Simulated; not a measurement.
**AlP: convergence with basis error**

Input of the first run (basis error 0.03 eV/atom); the others differ in this setting and in those tied to it:

The input input.yaml:

```yaml
crystal:
  lattice:
    - [0.0, 2.7255, 2.7255]
    - [2.7255, 0.0, 2.7255]
    - [2.7255, 2.7255, 0.0]
  atoms:
    - { symbol: P, position: [0.735832, 0.787657, 0.68136] }
    - { symbol: Al, position: [0.009307, 0.01908, 0.024568] }
kpoints:
  mp_grid: { grid: [5, 5, 5] }
scf:
  occupations: { method: fermi_dirac, width: 0.05 }
hamiltonian:
  xc: lda
  pseudopotentials: { kind: all_electron, lapw: { basis_error: 0.03 } }
output:
  forces: true
  stress: true
  eigenvalues: true
```

Potentials or basis: all-electron LAPW, scalar-relativistic.

Run with:

```console
$ dft run input.yaml --threads 1 --pin off --max-ram 3072MiB --backend cpu --events-out ev --progress --plain --runs-dir out
```

The cell isn't the ideal one: atoms moved at random, drawn with an rms of 0.15 Å.

Hardware: 1 thread of Arm Neoverse V2 (shared host).

```tsv
basis error	energy less the tightest run, at zero smearing (meV/atom)	pressure (GPa)	SCF cycles	CPU time (s)	peak memory (GiB)
0.03 eV/atom	13.37	4.43	7	6.1	0.21
0.01 eV/atom	4.35	4.30	7	8.1	0.23
0.003 eV/atom	1.21	4.25	7	12	0.26
0.001 eV/atom	0.37	4.23	7	15	0.29
0.0003 eV/atom	0.08	4.23	7	18	0.33
0.0001 eV/atom	0.00	4.23	7	26	0.37
```

Against the tightest run, the energy stays within 1 meV/atom from 0.001 eV/atom on; the pressure stays within 0.1 GPa from 0.01 eV/atom on. The tightest run that finished is the yardstick and may itself not be fully converged.

Caveat, for the tightest run too: an odd mesh through Γ misses points on the zone boundary, where band edges often lie.
